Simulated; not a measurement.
**ZrSe2: the effect of functional**

Crystal: ZrSe2.

```xyz
3
Lattice="3.8480 0.0000 0.0000 -1.9240 3.3324 0.0000 0.0000 0.0000 6.2735" Properties=species:S:1:pos:R:3 pbc="T T T"
Zr    0.0000    0.0000    0.0000
Se    1.9240    1.1108    4.7051
Se    0.0000    2.2216    1.5684
```

The cell isn't the ideal one: volume scaled by 1.04.

Alike in all runs:

* Program: an electronic-structure code
* Task: single point
* Potentials or basis: all-electron LAPW, scalar-relativistic
* Cutoff: 209 eV (chosen from the basis error)
* Basis error allowed: 0.002 eV/atom
* k mesh: 8 × 8 × 5
* Occupations: fermi-dirac, width 0.05 eV
* Spin: no spin polarisation

```csv
functional,gap on the mesh (eV),pressure (GPa),largest force (eV/Å)
LDA,0.37,-5.8,0.47
PBEsol,0.40,-3.9,0.32
r2SCAN,?,?,?
```

What does the run with functional r2SCAN give?

gap on the mesh 0.75 eV; pressure -1.7 GPa; largest force 0.27 eV/Å.

Caveats: an odd mesh through Γ misses points on the zone boundary, where band edges often lie; this functional lacks dispersion, which binds the layers, so the pressure and a relaxed spacing across them are unreliable (some runs).

Wall times with 3 atoms in the input: LDA single point, 16 s; PBEsol single point, 17 s; r2SCAN single point, 19 s. They ran on 2 threads of Intel Xeon Platinum 8375C (Ice Lake). The times give a sense of scale, and aren't a controlled comparison. The hosts were shared, and the program was a development build.
